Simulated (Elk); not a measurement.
The system is CdCl2.

```xyz
3
Lattice="1.9250 1.1114 5.8200 -1.9250 1.1114 5.8200 0.0000 -2.2228 5.8200" Properties=species:S:1:pos:R:3 pbc="T T T"
Cd    0.0000    0.0000    0.0000
Cl    0.0000    0.0000   13.0950
Cl    0.0000    0.0000    4.3650
```

Base run:

```yaml
Program: Elk 11.2.3 (patched build)
Functional: PBEsol
Potentials_or_basis: APW+lo
rgkmax: 8
k_mesh: 8 × 8 × 8
Occupations: fermi-dirac, width 0.05 eV
Spin: no spin polarisation
```

Its results: band gap on the k mesh 3.28 eV, indirect (least direct gap 3.49 eV).

The run is repeated on the same cell with these changes: functional from PBEsol to TB-mBJ. What comes out?

Band gap on the k mesh 5.56 eV, indirect (least direct gap 5.74 eV).

Caveats: some core charge leaks from the spheres; this is a model potential without an energy functional, so only levels have meaning (some runs).

A k mesh can miss the band edges.

Wall-clock times with 3 atoms in the input: PBEsol band structure, 19 s; TB-mBJ band structure, 1.8 min. They ran on 8 threads of AMD EPYC 9R45 (Zen 5). Launch command: `OMP_NUM_THREADS=8 elk`. Each time covers all that its run computed. The hosts were shared, so the times are rough.
